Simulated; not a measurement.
MnPt3

```yaml
crystal:
  lattice:
    - [3.89700, 0.00000, 0.00000]
    - [0.00000, 3.89700, 0.00000]
    - [0.00000, 0.00000, 3.89700]
  atoms:
    - { symbol: Mn, position: [0.00000, 0.00000, 0.00000] }
    - { symbol: Pt, position: [0.00000, 0.50000, 0.50000] }
    - { symbol: Pt, position: [0.50000, 0.00000, 0.50000] }
    - { symbol: Pt, position: [0.50000, 0.50000, 0.00000] }
```

Atom numbers follow the list: Mn1, Pt2, Pt3, Pt4.

Conventional cell: a = 3.897 Å, b = 3.897 Å, c = 3.897 Å, α = 90.00°, β = 90.00°, γ = 90.00°. Mn (atom 1) is surrounded by 12 Pt at 2.76 Å. Pt (atom 2) has 4 Mn at 2.76 Å and 8 Pt at 2.76 Å as nearest neighbours.

The cell comes from COD entry 1539005, which wasn't checked; take it as a given geometry.

The magnetic state is the one reached from the start moments; no search over orders was made, so it needn't be the ground state.

Spin–orbit coupling is left out, though it moves levels of the heavy atoms by tenths of an eV or more.

Levels of theory: DFT, PBE, all-electron LAPW, scalar-relativistic; DFT, PBE, PAW with the program's default frozen-core files, scalar-relativistic; DFT, PBE, all-electron PAW with datasets made for the crystal, scalar-relativistic.

For LAPW: a Γ-centred 9×9×9 k mesh, Fermi–Dirac smearing of 0.05 eV, basis error target 1 meV/atom, spin-polarised from start moments Mn1 4 μB. PAW takes a cutoff of 420 eV at this cell. The crystal-made all-electron datasets (AE datasets) take a cutoff of 260 eV at this cell. The runs share mesh, smearing and spin set-up. Values come from LAPW unless marked.

```yaml
Bader_charges_from_the_PAW_run: Mn1 +1.01, Pt2 -0.34 e
Volume_per_atom: 99.8 bohr³
```

Predict this quantity. Löwdin charges (with 0.63 e of the cell spilling out of the atomic basis, so their sizes and signs hang on that basis).

Mn1 0.55, Pt2 0.03 e.

Predict this quantity. Density of states at the Fermi level (0.2 eV bin).

3.38 states/eV per cell.

Predict this quantity. Band gap.

none: bands cross the Fermi level, a metal.

Predict this quantity. Moments in the spheres.

Mn1 3.85, Pt2 0.16 μB.

Moment of the cell: what does the calculation give?

4.31 μB.

Pressure at this cell: what does the calculation give?

5.38 GPa.

Contact hyperfine fields (crystal-made datasets): what does the calculation give?

Mn1 -25.4, Pt2 -81.6 T, core polarisation included, positive along the moment of the spin-up electrons.

Run times: 3 timed runs behind this (inputs of 4 atoms) needed 27 s to 2 min of wall time each, on one thread (processor not recorded). The program was a development build.
